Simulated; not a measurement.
# Varying the input for MgBr2

All trials start from this input:

```yaml
crystal:
  lattice:
    - [3.8574693346, 0.0, 0.0]
    - [-1.9287346673, 3.340666438, 0.0]
    - [0.0, 0.0, 6.40192218]
  atoms:
    - { symbol: Mg, position: [0.0, 0.0, 0.0] }
    - { symbol: Br, position: [0.33333333, 0.66666667, 0.23347631] }
    - { symbol: Br, position: [0.66666667, 0.33333333, 0.76652369] }
basis:
  ecutwfc: 420
kpoints:
  mp_grid: { grid: [6, 6, 2] }
hamiltonian:
  xc: pbe
scf:
  occupations: { method: gaussian, width: 0.1 }
output:
  forces: true
  stress: true
  eigenvalues: true
```

Command:

```bash
dft run input.yaml --threads 1 --pin off --max-ram 1331MiB --backend cpu --events-out ev --progress --plain --runs-dir out
```

The run converges in 6 SCF iterations on 14 irreducible k-points: pressure 1.04 GPa, largest force 0.056 eV/Å, gap on the sampled k-points 4.35 eV.

These settings were drawn at random to show what each does; none of the numbers is a converged property of the crystal. Each trial's input is given as a difference from the reference's; energies are extrapolated to zero smearing where there is one, and pressure is positive in compression.

Question: Trial 1:

```diff
 basis:
+  ecutrho_ratio: 10
+  xc_grid: 1
```

What does the program give?

Answer: The run converges in 6 SCF iterations on 14 irreducible k-points: the reference's energy to 0.01 meV per atom, pressure 1.04 GPa, largest force 0.056 eV/Å, gap on the sampled k-points 4.35 eV.

Question: Trial 2 (origin moved):

```diff
 crystal:
   atoms:
-    - { symbol: Mg, position: [0.0, 0.0, 0.0] }
-    - { symbol: Br, position: [0.33333333, 0.66666667, 0.23347631] }
-    - { symbol: Br, position: [0.66666667, 0.33333333, 0.76652369] }
+    - { symbol: Mg, position: [0.747, 0.191, 0.973] }
+    - { symbol: Br, position: [1.0803333333, 0.8576666667, 1.20647631] }
+    - { symbol: Br, position: [1.4136666667, 0.5243333333, 1.73952369] }
 basis:
-  ecutwfc: 420
+  ecutwfc: "41 Ry"
+  ecutrho_ratio: 5
 kpoints:
-  mp_grid: { grid: [6, 6, 2] }
+  mp_grid: { kspacing: 0.6 }
 scf:
-  occupations: { method: gaussian, width: 0.1 }
+  occupations: { method: tetrahedron_uncorrected }
+  lower_state_search: standard
```

How does this run end?

Answer: The run converges in 6 SCF iterations on 8 irreducible k-points: energy 3.41 meV per atom above the reference, pressure 1.11 GPa, largest force 0.051 eV/Å, gap on the sampled k-points 4.35 eV. It warns that the printed bands weren't solved further after the SCF.

Question: Trial 3:

```diff
-basis:
-  ecutwfc: 420
+basis: {}
 hamiltonian:
+  pseudopotentials: { kind: nc }
 scf:
-  occupations: { method: gaussian, width: 0.1 }
+  occupations: { method: tetrahedron }
+  convergence: { dr2_threshold: "1e-13 eV" }
+accuracy: high
```

What does the program give?

Answer: The run converges in 12 SCF iterations on 14 irreducible k-points: at 1143 eV, the cutoff that these potentials take when none is typed, pressure 1.04 GPa, largest force 0.057 eV/Å, gap on the sampled k-points 4.35 eV. It warns that the printed bands weren't solved further after the SCF; that forces and stress under tetrahedra may miss the energy's slope.

Question: Trial 4:

```diff
 basis:
-  ecutwfc: 420
+  ecutrho_ratio: 10
 kpoints:
-  mp_grid: { grid: [6, 6, 2] }
+  mp_grid: { grid: [3, 3, 2] }
 hamiltonian:
-  xc: pbe
+  xc: blyp
+magnetization:
+  spin_polarized: true
```

How does this run end?

Answer: The run converges in 7 SCF iterations on 6 irreducible k-points: pressure 3.00 GPa, largest force 0.118 eV/Å, gap on the sampled k-points 4.38 eV, cell moment 0.00 μB. It warns that no starting moments were given. Forces of BLYP on these PAW sets can be off by 10 %.

Question: Trial 5:

```diff
 basis:
-  ecutwfc: 420
+  ecutwfc: "30 Ry"
+accuracy: high
```

What happens?

Answer: The run converges in 8 SCF iterations on 14 irreducible k-points: energy 0.07 meV per atom above the reference, pressure 1.04 GPa, largest force 0.056 eV/Å, gap on the sampled k-points 4.35 eV. It warns that the cutoff lies under the recommended one, 420 eV for these potentials.

Question: Trial 6:

```diff
 basis:
-  ecutwfc: 420
+  ecutwfc: "43 Ry"
 kpoints:
-  mp_grid: { grid: [6, 6, 2] }
+  mp_grid: { grid: [3, 3, 1] }
+  band_path: { path: [[0, 0, 0], [0.5, 0, 0], [0.5, 0.5, 0.5]], npoints: 4 }
 hamiltonian:
-  xc: pbe
+  xc: pbesol
 scf:
-  occupations: { method: gaussian, width: 0.1 }
+  occupations: { method: gaussian, width: "0.01 Ry" }
+  n_extra_bands: 12
 output:
-  forces: true
+  forces: false
+accuracy: medium
```

How does this run end?

Answer: The run converges in 6 SCF iterations on 3 irreducible k-points: pressure -0.40 GPa, gap on the sampled k-points 4.19 eV.

Wall times with 3 atoms in the input: PBE single point (5 runs), 3 to 11 s each; PBEsol single point, 3.2 s; BLYP single point, 3.9 s. They ran on one thread (processor not recorded). Each time covers all that its run computed. The program was a development build.
